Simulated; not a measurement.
# NbN polymorphs, one row open

Level of theory: DFT PBE, scalar-relativistic, plane waves, PAW. All cells share a 420 eV cutoff and Γ-centred k meshes spaced at most about 0.3 Å⁻¹ (about 0.25 or finer for metals, 2π included). No spin polarisation.

All energies are static (0 K, no zero-point motion). Rows are sorted by volume; energies count from the lowest form computed. Coordination counts N atoms around Nb (those within 1.25 times the shortest such distance or 1.15 times the sum of covalent radii; the shortest distance is added where it is long for a bond; a slash parts the counts of unlike sites). The table shows 6 of 12 forms computed.

```
row                                 form                          source  atoms        coordination  V (Å³/atom)  gap on mesh (eV)  ΔE (meV/atom)
  1         caesium chloride type, Pm-3m                        invented      2                Nb 8         10.3                 0            641
  2  anti-nickel arsenide type, P6_3/mmc                             COD      4                Nb 6         10.7                 0             21
  3                rock salt type, Fm-3m                             COD      2                Nb 6         10.8                 0            177
  4                             P6_3/mmc               Materials Project      8                Nb 6         10.9                 0              ?
  5         tungsten carbide type, P-6m2  Materials Project, matches COD      2                Nb 6         10.9                 0              0
  6                               P6/mmm                        invented      6  Nb 6/12 from 3.1 Å         12.2                 0            857
```

The cell of row 4:

```cif
data_structure
_symmetry_space_group_name_H-M 'P6_3/mmc'
_symmetry_Int_Tables_number 194
_cell_length_a 2.9883
_cell_length_b 2.9883
_cell_length_c 11.2760
_cell_angle_alpha 90.000
_cell_angle_beta 90.000
_cell_angle_gamma 120.000
_cell_volume 87.20
loop_
_atom_site_label
_atom_site_type_symbol
_atom_site_symmetry_multiplicity
_atom_site_Wyckoff_symbol
_atom_site_fract_x
_atom_site_fract_y
_atom_site_fract_z
_atom_site_occupancy
Nb1 Nb 4 f 0.66667 0.33333 0.87792 1
N1 N 2 a 0.00000 0.00000 0.00000 1
N2 N 2 d 0.66667 0.33333 0.25000 1
```

Task: Estimate the missing energy, and say where the row ranks.

Result: 190 meV/atom, which puts it above row 3 and below row 1. Counting N atoms around Nb, row 4 and the lowest form (row 5) both have Nb 6.

The lowest form is a structure that the Crystallography Open Database (COD) lists.

The k mesh leaves some 4 meV/atom of noise in the energy of each metallic cell. Cells relaxed within their symmetry can be saddle points. Some structure types and database cells were kept out of the candidates from the start, so a known form may be missing.
